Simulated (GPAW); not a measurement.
# MgS (Niningerite) (Fm-3m) in GPAW: settings compared, part 2 of 2

GPAW 26.7.0.

**3. Relaxation of cell and atoms, PBEsol+D4**

run.py reads:

```python
from ase import Atoms
from ase.calculators.mixing import SumCalculator
from ase.filters import FrechetCellFilter
from ase.io import write
from ase.optimize import BFGS
from dftd4.ase import DFTD4
from gpaw import GPAW, PW, setup_paths

setup_paths.insert(0, '.')

atoms = Atoms(['S', 'Mg'],
              cell=[[0.0, 2.60165, 2.60165],
                    [2.60165, 0.0, 2.60165],
                    [2.60165, 2.60165, 0.0]],
              scaled_positions=[[0.5, 0.5, 0.5],
                                [0.0, 0.0, 0.0]],
              pbc=True)

calc = GPAW(mode=PW(800),
            xc='PBEsol',
            kpts={'size': (9, 9, 9), 'gamma': True},
            occupations={'name': 'fermi-dirac', 'width': 0.05},
            nbands=16,
            convergence={'density': 1e-05, 'forces': 0.0001},
            maxiter=150,
            txt='gpaw.txt')
atoms.calc = SumCalculator([calc, DFTD4(method='pbesol')])
opt = BFGS(FrechetCellFilter(atoms), trajectory='relax.traj', logfile='-')
done = opt.run(fmax=0.02, steps=60)
calc.write('gs.gpw')
write('result.traj', atoms)
print('Converged:', done)
print('Cell:', atoms.cell.cellpar().round(4))
print('Volume:', round(atoms.get_volume(), 4))
print(atoms.get_scaled_positions().round(5))
```

Potentials or basis: PAW data sets generated in the run's folder for this functional, pw.

Run with:

```sh
gpaw-setup -f PBEsol Mg S
OMP_NUM_THREADS=1 python run.py
```

gpaw.txt:

```text
__  _  _
 | _ |_)|_||  |
 |__||  | ||/\| - 26.7.0

Input parameters:
  mode=PW(ecut=800.0),
  convergence={'density': 1e-05, 'forces': 0.0001},
  kpts=MonkhorstPack(size=(9, 9, 9), gamma=True),
  maxiter=150,
  nbands=16,
  occupations=Occupations(name='fermi-dirac', width=0.05),
  xc=XC(name='PBEsol')

Diagonalizing LCAO Hamiltonian
Converting LCAO to pw mode

               S

       Mg

Atoms  # Å, Bohr magnetons
|   | symbol |        x |        y |        z |    initial magnetic moments |
|---|--------|----------|----------|----------|-----------------------------|
| 0 |      S | 2.601650 | 2.601650 | 2.601650 | ( 0.0000,  0.0000,  0.0000) |
| 1 |     Mg | 0.000000 | 0.000000 | 0.000000 | ( 0.0000,  0.0000,  0.0000) |

Unit cell  # Å
| periodic |        x |        y |        z |  lengths |    angles |
|----------|----------|----------|----------|----------|-----------|
|      yes | 0.000000 | 2.601650 | 2.601650 | 3.679289 | 60.000000 |
|      yes | 2.601650 | 0.000000 | 2.601650 | 3.679289 | 60.000000 |
|      yes | 2.601650 | 2.601650 | 0.000000 | 3.679289 | 60.000000 |

Number of symmetries: 48
Symmetry operations  # r_c * U_cc + t_c -> r_c
|    | kind |            matrix            |
|----|------|------------------------------|
|  0 |  σ   |  1, 0, 0,  1, 0,-1,  1,-1, 0 |
[... 490 lines left out ...]
|  0.00000 | -0.00000 | -0.00000 |  # S    0
| -0.00000 | -0.00000 |  0.00000 |  # Mg   1

Interpolating wave functions to new cell

               S

       Mg

Atoms  # Å, Bohr magnetons
|   | symbol |         x |         y |         z |    initial magnetic moments |
|---|--------|-----------|-----------|-----------|-----------------------------|
| 0 |      S |  2.574788 |  2.574788 |  2.574788 | ( 0.0000,  0.0000,  0.0000) |
| 1 |     Mg | -0.000000 | -0.000000 | -0.000000 | ( 0.0000,  0.0000,  0.0000) |

Unit cell  # Å
| periodic |        x |        y |        z |  lengths |    angles |
|----------|----------|----------|----------|----------|-----------|
|      yes | 0.000000 | 2.574788 | 2.574788 | 3.641300 | 59.999999 |
|      yes | 2.574788 | 0.000000 | 2.574788 | 3.641300 | 59.999999 |
|      yes | 2.574788 | 2.574788 | 0.000000 | 3.641300 | 59.999999 |
[... 150 lines left out ...]
SCF iterations
|iter     | |      energy | eigst |  dens |force |
|---------|-|-------------|-------|-------|------|
|iter:   1| |   -9.189042 | -1.49 |       |      |
|iter:   2| |   -9.185701 | -3.94 | -1.90 |      |
|iter:   3| |   -9.170849 | -3.41 | -1.94 |      |
|iter:   4| |   -9.170616 | -5.12 | -2.88 |      |
|iter:   5| |   -9.170578c| -5.32 | -3.21 |      |
|iter:   6| |   -9.170579c| -7.02 | -4.02 |      |
|iter:   7| |   -9.170579c| -8.20c| -4.55 |      |
|iter:   8| |   -9.170579c| -7.77c| -5.42c|      |
|iter:   9| |   -9.170579c|-10.12c| -6.31c|-24.42c|

Converged in 9 steps
Energy contributions relative to reference atoms: (reference = -16277.884661)

Energy contributions:
  Kinetic:           8.421088
  Coulomb:          -6.891505
  Zero:              0.051540
  External:          0.000000
  Xc:              -10.751702
  Entropy:          -0.000000
  Spinorbit:         0.000000
  ----------------------------
  Free energy:      -9.170579
  Extrapolated:     -9.170579
[... 24 lines left out ...]
Gap: 2.906 eV
Transition (v -> c):
  (s=0, k=0, n=7, [0.00, 0.00, 0.00]) -> (s=0, k=80, n=8, [0.44, 0.44, 0.00])
Direct/indirect transitions are different
Direct gap: 3.843 eV
Transition at: (s=0, k=0, n=7, [0.00, 0.00, 0.00])

Stress tensor  # eV/Ang^3
|         x |         y |         z |
|-----------|-----------|-----------|
| -0.009891 |  0.000000 |  0.000000 |
|  0.000000 | -0.009891 |  0.000000 |
|  0.000000 |  0.000000 | -0.009891 |

Forces  # eV/Ang
|        x |        y |        z |
|----------|----------|----------|
|  0.00000 |  0.00000 | -0.00000 |  # S    0
| -0.00000 | -0.00000 |  0.00000 |  # Mg   1

# Writing to gs.gpw (mode='')
```

stdout:

```text
Step          Energy          fmax
BFGS:    0       -9.502257        0.255666
BFGS:    1       -9.504781        0.210680
BFGS:    2       -9.509876        0.007018
Converged: True
Cell: [ 3.6413  3.6413  3.6413 60.     60.     60.    ]
Volume: 34.1393
[[0.5 0.5 0.5]
 [0.  0.  0. ]]
```

What came out:

```yaml
Free_energy: -9.5099 eV
Relaxed_volume: 17.07 Å³/atom
Relaxed_cell: a = 3.641 Å, b = 3.641 Å, c = 3.641 Å, α = 60.00°, β = 60.00°, γ = 60.00°
Space_group_after_relaxing_to_0.05_Å: Fm-3m (No. 225)
Energy_gained_by_relaxing: 3.8 meV/atom
Ionic_steps: 3
Pressure_after_relaxing: 0.1 GPa
Band_gap_on_the_k_mesh: 2.91 eV, indirect (least direct gap 3.84 eV)
Dispersion_energy_per_atom: -0.170 eV
```

Step by step:
| step | energy change (eV) | largest force (eV/Å) | pressure (GPa) | volume (Å³) |
| --- | --- | --- | --- | --- |
| 1 | 0.0000 | 0.0000 | -2.33 | 35.22 |
| 2 | -0.0025 | 0.0000 | -1.93 | 35.03 |
| 3 | -0.0076 | 0.0000 | 0.07 | 34.14 |

Final structure:
```
S Mg
1.0
     0.00000    2.57479    2.57479
     2.57479    0.00000    2.57479
     2.57479    2.57479    0.00000
S Mg
1 1
Cartesian
  2.5748 2.5748 2.5748
  0.0000 0.0000 0.0000
```

Levels at points of the mesh, in eV from the valence-band top:
```tsv
k point	band 4	band 5	band 6	band 7	band 8	band 9	band 10	band 11	band 12
(0.00, 0.00, 0.00)	-41.39	-12.86	0.00	0.00	0.00	3.84	7.79	7.79	7.79
```

Caveat: the real-space grid changes only in steps as the cell moves; an odd mesh through Γ misses points on the zone boundary, where band edges often lie.

**4. Single point, LDA**

run.py reads:

```python
from ase import Atoms
from ase.dft.bandgap import bandgap
from ase.io import write
from ase.units import GPa
from gpaw import GPAW, PW

atoms = Atoms(['S', 'Mg'],
              cell=[[0.0, 2.60165, 2.60165],
                    [2.60165, 0.0, 2.60165],
                    [2.60165, 2.60165, 0.0]],
              scaled_positions=[[0.5, 0.5, 0.5],
                                [0.0, 0.0, 0.0]],
              pbc=True)

calc = GPAW(mode=PW(600),
            xc='LDA',
            kpts={'size': (7, 7, 7), 'gamma': True},
            occupations={'name': 'fermi-dirac', 'width': 0.05},
            nbands=16,
            maxiter=120,
            txt='gpaw.txt')
atoms.calc = calc
energy = atoms.get_potential_energy()
forces = atoms.get_forces()
stress = atoms.get_stress()
calc.write('gs.gpw')
write('result.traj', atoms)
print(f'Energy: {energy:.6f} eV')
print('Forces (eV/A):')
print(forces.round(4))
print('Stress (GPa):', (stress / GPa).round(3))
print('Fermi level:', round(calc.get_fermi_level(), 4), 'eV')
print(f'Gap: {bandgap(calc)[0]:.4f} eV, direct: {bandgap(calc, direct=True)[0]:.4f} eV')
```

Potentials or basis: the program's PAW data sets (release 1.2.1) made for this functional, pw.

Run with:

```sh
OMP_NUM_THREADS=1 python run.py
```

gpaw.txt:

```text
__  _  _
 | _ |_)|_||  |
 |__||  | ||/\| - 26.7.0

Input parameters:
  mode=PW(ecut=600.0),
  kpts=MonkhorstPack(size=(7, 7, 7), gamma=True),
  maxiter=120,
  nbands=16,
  occupations=Occupations(name='fermi-dirac', width=0.05),
  xc=XC(name='LDA')

Diagonalizing LCAO Hamiltonian
Converting LCAO to pw mode

               S

       Mg

Atoms  # Å, Bohr magnetons
|   | symbol |        x |        y |        z |    initial magnetic moments |
|---|--------|----------|----------|----------|-----------------------------|
| 0 |      S | 2.601650 | 2.601650 | 2.601650 | ( 0.0000,  0.0000,  0.0000) |
| 1 |     Mg | 0.000000 | 0.000000 | 0.000000 | ( 0.0000,  0.0000,  0.0000) |

Unit cell  # Å
| periodic |        x |        y |        z |  lengths |    angles |
|----------|----------|----------|----------|----------|-----------|
|      yes | 0.000000 | 2.601650 | 2.601650 | 3.679289 | 60.000000 |
|      yes | 2.601650 | 0.000000 | 2.601650 | 3.679289 | 60.000000 |
|      yes | 2.601650 | 2.601650 | 0.000000 | 3.679289 | 60.000000 |

[... 197 lines left out ...]

Energy contributions:
  Kinetic:           5.847235
  Coulomb:          -4.773108
  Zero:             -0.014237
  External:          0.000000
  Xc:              -10.667414
  Entropy:          -0.000000
  Spinorbit:         0.000000
  ----------------------------
  Free energy:      -9.607524
  Extrapolated:     -9.607524

dipole moment: (-7.526129, -7.526129, -7.526129)  # |e|*Ang

Fermi level: 5.625
Eigenvalues  # (at kpt = [0.000, 0.000, 0.000])
| band index |      eig [eV] | occ [0-2] |
|------------|---------------|-----------|
|          0 |       -69.699 |     2.000 |
|          1 |       -37.146 |     2.000 |
|          2 |       -37.146 |     2.000 |
|          3 |       -37.146 |     2.000 |
|          4 |        -8.219 |     2.000 |
|          5 |         4.432 |     2.000 |
[... 8 lines left out ...]
|         14 |        16.797 |     0.000 |
|         15 |        17.390 |     0.000 |

Gap: 2.780 eV
Transition (v -> c):
  (s=0, k=0, n=7, [0.00, 0.00, 0.00]) -> (s=0, k=16, n=8, [0.43, 0.43, 0.00])
Direct/indirect transitions are different
Direct gap: 3.483 eV
Transition at: (s=0, k=0, n=7, [0.00, 0.00, 0.00])

Forces  # eV/Ang
|       x |       y |       z |
|---------|---------|---------|
| 0.00000 | 0.00000 | 0.00000 |  # S    0
| 0.00000 | 0.00000 | 0.00000 |  # Mg   1

Stress tensor  # eV/Ang^3
|        x |        y |        z |
|----------|----------|----------|
| 0.020642 | 0.000000 | 0.000000 |
| 0.000000 | 0.020642 | 0.000000 |
| 0.000000 | 0.000000 | 0.020642 |

# Writing to gs.gpw (mode='')
```

stdout:

```text
Energy: -9.607524 eV
Forces (eV/A):
[[0. 0. 0.]
 [0. 0. 0.]]
Stress (GPa): [3.307 3.307 3.307 0.    0.    0.   ]
Fermi level: 5.6249 eV
Gap: 2.7799 eV, direct: 3.4828 eV
```

Results:

* Free energy: -9.6075 eV
* Pressure: -3.3 GPa
* Band gap on the k mesh: 2.78 eV, indirect (least direct gap 3.48 eV)

Levels at points of the mesh, in eV from the valence-band top:
| k point | band 4 | band 5 | band 6 | band 7 | band 8 | band 9 | band 10 | band 11 | band 12 |
| --- | --- | --- | --- | --- | --- | --- | --- | --- | --- |
| (0.00, 0.00, 0.00) | -41.58 | -12.65 | 0.00 | 0.00 | 0.00 | 3.48 | 7.80 | 7.80 | 7.80 |

Caveat: the cutoff is short for stress and forces, so pressures can be off by a GPa or more; an odd mesh through Γ misses points on the zone boundary, where band edges often lie.

**5. The runs side by side**

| task | level | potentials or basis | cell | k mesh | cutoff (eV) | maxiter | optimizer | fmax | max steps | convergence | gap on the mesh (eV) | pressure (GPa) | relaxed volume (Å³/atom) |
| --- | --- | --- | --- | --- | --- | --- | --- | --- | --- | --- | --- | --- | --- |
| relaxation of cell and atoms | PBEsol+D3(BJ)+ATM | PAW data sets generated in the run's folder for this functional, pw | relaxed | 9 × 9 × 9 | 800 | 150 | BFGS | 0.02 eV/Å | 60 | density=1e-05 forces=0.0001 | 2.93 | 0.1 | 16.84 |
| relaxation of cell and atoms | PBEsol+D4 | PAW data sets generated in the run's folder for this functional, pw | relaxed | 9 × 9 × 9 | 800 | 150 | BFGS | 0.02 eV/Å | 60 | density=1e-05 forces=0.0001 | 2.91 | 0.1 | 17.07 |
| single point | LDA | the program's PAW data sets (release 1.2.1) made for this functional, pw | as given | 7 × 7 × 7 | 600 | 120 | - | - | - | default | 2.78 | -3.3 | - |

Alike in all rows: no spin polarisation; smearing fermi-dirac 0.05 eV.

Caveats: an odd mesh through Γ misses points on the zone boundary, where band edges often lie; the real-space grid changes only in steps as the cell moves (some runs); the cutoff is short for stress and forces, so pressures can be off by a GPa or more (some runs).

Absolute energies hang on the potentials; compare differences alone.
